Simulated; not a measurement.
The system is CaHg.

```
Hg Ca
1.0
     3.75465    0.00000    0.00000
     0.00000    3.75465    0.00000
     0.00000    0.00000    3.75465
Hg Ca
1 1
Cartesian
  1.8773 1.8773 1.8773
  0.0000 0.0000 0.0000
```

The cell comes from a database or a generator and needn't be the stable form of this composition.

| Property | Result |
| --- | --- |
| Program | unnamed code |
| Task | relaxation of cell and atoms |
| Functional | PBEsol |
| Potentials or basis | built-in PAW |
| Cutoff | 420 eV (not typed: the program's choice for these potentials) |
| k mesh | 7 × 7 × 7 |
| Occupations | fermi-dirac, width 0.05 eV |
| Spin | no spin polarisation |

At the start: volume 26.47 Å³/atom.

Problem. How do energy, volume and symmetry change on relaxing?

Solution. It ends after 4 steps and the volume is 25.76 Å³/atom (-2.7 %); space group Pm-3m (No. 221, to 0.05 Å).

Step by step:
| step | energy change (eV) | largest force (eV/Å) | volume (Å³) |
| --- | --- | --- | --- |
| 1 | 0.0000 | 0.0000 | 52.93 |
| 2 | -0.0051 | 0.0000 | 51.59 |
| 3 | -0.0051 | 0.0000 | 51.52 |
| 4 | -0.0049 | 0.0000 | 51.52 |

Final structure:
```xyz
2
Lattice="3.7211 0.0000 0.0000 0.0000 3.7211 0.0000 0.0000 0.0000 3.7211" Properties=species:S:1:pos:R:3 pbc="T T T"
Hg    1.8605    1.8605    1.8605
Ca    0.0000    0.0000    0.0000
```

Caveat: the plane-wave basis is chosen anew once the cell has moved, so the energies of steps on either side of that aren't comparable; the PAW data sets come from PBE, with cores solved anew for the run's functional, which leaves a small shift of forces and pressure.

The PBEsol cell relaxation behind this (2 atoms in its input) took 2.8 s (wall time) on 2 threads of Arm Neoverse V2, with a peak memory of 0.31 GiB. The command was `dft run input.yaml --threads 2 --pin off --max-ram 5632MiB --backend cpu --events-out ev --progress --plain --runs-dir out`. The host was shared, so the time is rough. The program was a development build.
